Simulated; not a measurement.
Notes on Al$_{2}$HgS$_{4}$

```yaml
crystal:
  lattice:
    - [0.00000, 5.45642, 0.00000]
    - [5.45642, 0.00000, 0.00000]
    - [2.72821, 2.72821, -5.10048]
  atoms:
    - { symbol: Al, position: [0.50000, 0.50000, 0.00000] }
    - { symbol: Hg, position: [0.00000, 0.00000, 0.00000] }
    - { symbol: Al, position: [0.75000, 0.25000, 0.50000] }
    - { symbol: S, position: [0.39700, 0.41700, 0.72600] }
    - { symbol: S, position: [0.58300, 0.12300, 0.27400] }
    - { symbol: S, position: [0.87700, 0.85700, 0.72600] }
    - { symbol: S, position: [0.14300, 0.60300, 0.27400] }
```

The numbers come from plane-wave PAW DFT: r2SCAN, no spin polarisation, 500 eV, 5×5×5 Γ-centred k points, gaussian occupations (width 0.0737 eV). Nothing was relaxed.

(1) Is there a gap, and of what kind?

(2) Is it stable against the elements?

(3) Which atom feels the largest force, and which way?

(4) How is the charge shared?

(5) What is the character of the valence top and the conduction bottom?

Origin: a database entry at a rescaled volume. Caveats: no spin-orbit coupling, which can shift this gap by tenths of an eV.

Answers

(1) The gap is 2.74 eV, direct at the points sampled.

(2) -0.96 eV an atom against the elements' usual phases (free molecules for gases, crystals otherwise, with no correction for O₂ or N₂), so it is bound against them; other compounds may still compete. Relaxing would lower it.

(3) The largest is on S4 (and as large on other atoms): 0.80 eV/Å, components (-0.31, 0.66, 0.33). It makes 89° with the line to a nearest neighbour, Al1 at 2.26 Å.

(4) Bader charges in e: Al +2.31 to +2.34, Hg +0.59, S -1.31. In the mean Al gives up most and S takes most.

(5) Within 0.7 eV of the edges, the states project mainly on S p (88 %) below the gap and on Hg s (41 %), S p (27 %) and S s (14 %) above it.

Run time: the run behind this (7 atoms in its input) took 1.9 min of wall time on one thread (processor not recorded). The program was a development build.
